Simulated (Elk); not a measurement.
Input of an Elk 11.2.3 (patched build) run:

The input elk.in:

```
tasks
  0
  33
  43
  53

xctype
  22

rgkmax
  10.0

gmaxvr
  20.0

lmaxapw
  10

lmaxo
  10

nrmtscf
  1.5

nxlo
  2

lorbcnd
  .true.

nempty
  8

epspot
  1e-06

epsengy
  1e-05

maxscl
  120

stype
  3

swidth
  0.001837466

tforce
  .true.

plot3d
  0 0 0
  1 0 0
  0 1 0
  0 0 1
  14 14 25

tshift
  .false.

sppath
  './'

avec
  5.24888098461 0.00000000000 0.00000000000
  -2.62444049231 4.54566427416 0.00000000000
  0.00000000000 0.00000000000 9.08694082233

atoms
  2
  'Ag.in'
  1
  0.0000000000 0.0000000000 0.5000000000   0.000 0.000 0.000
  'Rh.in'
  1
  0.6666666667 0.3333333333 0.0000000000   0.000 0.000 0.000

ngridk
  11 11 6
```

Ag.in

```
 'Ag'                                       : spsymb
 'silver'                                   : spname
  -47.0000                                  : spzn
   196631.6998                              : spmass
  0.291730E-06    2.4600    45.2731    600    : rminsp, rmt, rmaxsp, nrmt
  15                                        : nstsp
   1   0   1   2.00000  T                   : nsp, lsp, ksp, occsp, spcore
   2   0   1   2.00000  T
   2   1   1   2.00000  T
   2   1   2   4.00000  T
   3   0   1   2.00000  T
   3   1   1   2.00000  T
   3   1   2   4.00000  T
   3   2   2   4.00000  T
   3   2   3   6.00000  T
   4   0   1   2.00000  F
   4   1   1   2.00000  F
   4   1   2   4.00000  F
   4   2   2   4.00000  F
   4   2   3   6.00000  F
   5   0   1   1.00000  F
   1                                        : apword
    0.1500   0  F                           : apwe0, apwdm, apwve
   0                                        : nlx
   6                                        : nlorb
   0   2                                    : lorbl, lorbord
    0.1500   0  F                           : lorbe0, lorbdm, lorbve
    0.1500   1  F
   1   2                                    : lorbl, lorbord
    0.1500   0  F                           : lorbe0, lorbdm, lorbve
    0.1500   1  F
   2   2                                    : lorbl, lorbord
    0.1500   0  F                           : lorbe0, lorbdm, lorbve
    0.1500   1  F
   0   2                                    : lorbl, lorbord
    0.1500   0  F                           : lorbe0, lorbdm, lorbve
   -3.4920   0  T
   1   2                                    : lorbl, lorbord
    0.1500   0  F                           : lorbe0, lorbdm, lorbve
   -2.0961   0  T
   2   2                                    : lorbl, lorbord
    0.1500   0  F                           : lorbe0, lorbdm, lorbve
   -0.2735   0  T
```

Contents of Rh.in:

```
 'Rh'                                       : spsymb
 'rhodium'                                  : spname
  -45.0000                                  : spzn
   187585.2511                              : spmass
  0.298142E-06    2.4600    45.1320    600    : rminsp, rmt, rmaxsp, nrmt
  15                                        : nstsp
   1   0   1   2.00000  T                   : nsp, lsp, ksp, occsp, spcore
   2   0   1   2.00000  T
   2   1   1   2.00000  T
   2   1   2   4.00000  T
   3   0   1   2.00000  T
   3   1   1   2.00000  T
   3   1   2   4.00000  T
   3   2   2   4.00000  T
   3   2   3   6.00000  T
   4   0   1   2.00000  F
   4   1   1   2.00000  F
   4   1   2   4.00000  F
   4   2   2   4.00000  F
   4   2   3   4.00000  F
   5   0   1   1.00000  F
   1                                        : apword
    0.1500   0  F                           : apwe0, apwdm, apwve
   0                                        : nlx
   6                                        : nlorb
   0   2                                    : lorbl, lorbord
    0.1500   0  F                           : lorbe0, lorbdm, lorbve
    0.1500   1  F
   1   2                                    : lorbl, lorbord
    0.1500   0  F                           : lorbe0, lorbdm, lorbve
    0.1500   1  F
   2   2                                    : lorbl, lorbord
    0.1500   0  F                           : lorbe0, lorbdm, lorbve
    0.1500   1  F
   0   2                                    : lorbl, lorbord
    0.1500   0  F                           : lorbe0, lorbdm, lorbve
   -3.0301   0  T
   1   2                                    : lorbl, lorbord
    0.1500   0  F                           : lorbe0, lorbdm, lorbve
   -1.8089   0  T
   2   2                                    : lorbl, lorbord
    0.1500   0  F                           : lorbe0, lorbdm, lorbve
   -0.2190   0  T
```

Potentials or basis: APW+lo converged.

The run is started by

```console
$ OMP_NUM_THREADS=2 elk
```

Q: Predict the band gap on the k mesh.

A: None (metal or under the smearing width).

Q: What does it give for the density of states at the Fermi level?

A: 3.06 states/eV per cell.

Timing: the PBEsol single point behind this (2 atoms in its input) took 4.6 min of wall time on 2 threads of Arm Neoverse V2. The host was shared with other jobs.
